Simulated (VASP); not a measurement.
YSb:

```
CELL_PARAMETERS angstrom
0.00000 3.09500 3.09500
3.09500 0.00000 3.09500
3.09500 3.09500 0.00000
ATOMIC_POSITIONS crystal
Y 0.50000 0.50000 0.50000
Sb 0.00000 0.00000 0.00000
```

| Property | Result |
| --- | --- |
| Program | VASP 6.6.1 |
| Task | relaxation of cell and atoms |
| Functional | PBEsol |
| Potentials or basis | VASP PAW PBE potentials, release 64 (Y_sv, Sb) |
| Cutoff | 600 eV |
| k mesh | 10 × 10 × 10 |
| Occupations | methfessel-paxton, width 0.1 eV |
| Spin | no spin polarisation |

At the start: pressure -2.1 GPa; volume 29.65 Å³/atom.

How do energy, volume and symmetry change on relaxing?

Over 3 steps the energy falls by 6.9 meV/atom and the volume is 28.63 Å³/atom (-3.4 %); space group Fm-3m (No. 225, to 0.05 Å).

Step by step:
```
step  energy change (eV)  largest force (eV/Å)  pressure (GPa)  volume (Å³)
   1              0.0000                0.0000           -2.11        59.29
   2             -0.0081                0.0000            1.50        56.01
   3             -0.0139                0.0000            0.01        57.26
```

Final structure:
```cif
data_structure
_symmetry_space_group_name_H-M 'P 1'
_symmetry_Int_Tables_number 1
_cell_length_a 4.3263
_cell_length_b 4.3263
_cell_length_c 4.3263
_cell_angle_alpha 60.000
_cell_angle_beta 60.000
_cell_angle_gamma 60.000
_cell_volume 57.26
loop_
_atom_site_label
_atom_site_type_symbol
_atom_site_fract_x
_atom_site_fract_y
_atom_site_fract_z
_atom_site_occupancy
Y1 Y 0.50000 0.50000 0.50000 1
Sb1 Sb 0.00000 0.00000 0.00000 1
```

Caveat: the PAW data sets were made with another functional, which shifts forces and pressure a little.

Run time: the PBEsol cell relaxation behind this (2 atoms in its input) took 32 s (wall time) on 4 MPI ranks of Intel Xeon Platinum 8488C (Sapphire Rapids). Launch command: `mpirun -np 4 vasp_std > vasp.out`. The host was shared with other jobs.
